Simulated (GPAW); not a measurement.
The system is Nb2AsC.

```
Nb As C
1.0
     3.35724    0.00000    0.00000
    -1.67862    2.90746    0.00000
     0.00000    0.00000   11.93196
Nb As C
4 2 2
Direct
  0.33333 0.66667 0.09467
  0.66667 0.33333 0.59467
  0.66667 0.33333 0.90533
  0.33333 0.66667 0.40533
  0.33333 0.66667 0.75000
  0.66667 0.33333 0.25000
  0.00000 0.00000 0.00000
  0.00000 0.00000 0.50000
```

The cell comes from a database or a generator and needn't be the stable form of this composition.

Base run:

- Program: GPAW 26.7.0
- Functional: LDA
- Potentials or basis: the program's PAW data sets (release 1.2.1) made for this functional
- Cutoff: 600 eV
- Basis: pw
- k mesh: 7 × 7 × 2
- Occupations: fermi-dirac, width 0.05 eV
- Spin: no spin polarisation

Its results: band gap on the k mesh none (metal or under the smearing width); pressure -12.7 GPa; largest force 0.522 eV/Å.

Task: The run is repeated on the same cell with these changes: functional from LDA to PBEsol; potentials or basis from the program's PAW data sets (release 1.2.1) made for this functional to PAW data sets generated in the run's folder for this functional. What comes out?

Result: Band gap on the k mesh none (metal or under the smearing width); pressure -8.6 GPa; largest force 0.404 eV/Å.

Caveats: the cutoff is short for stress and forces, so pressures can be off by a GPa or more.

Not every run made on this cell is shown here.

Wall-clock times with 8 atoms in the input: LDA single point, 2.3 min; PBEsol single point, 2.4 min. They ran on one thread of Arm Neoverse N1. Each time covers all that its run computed. The hosts were shared, so the times are rough.
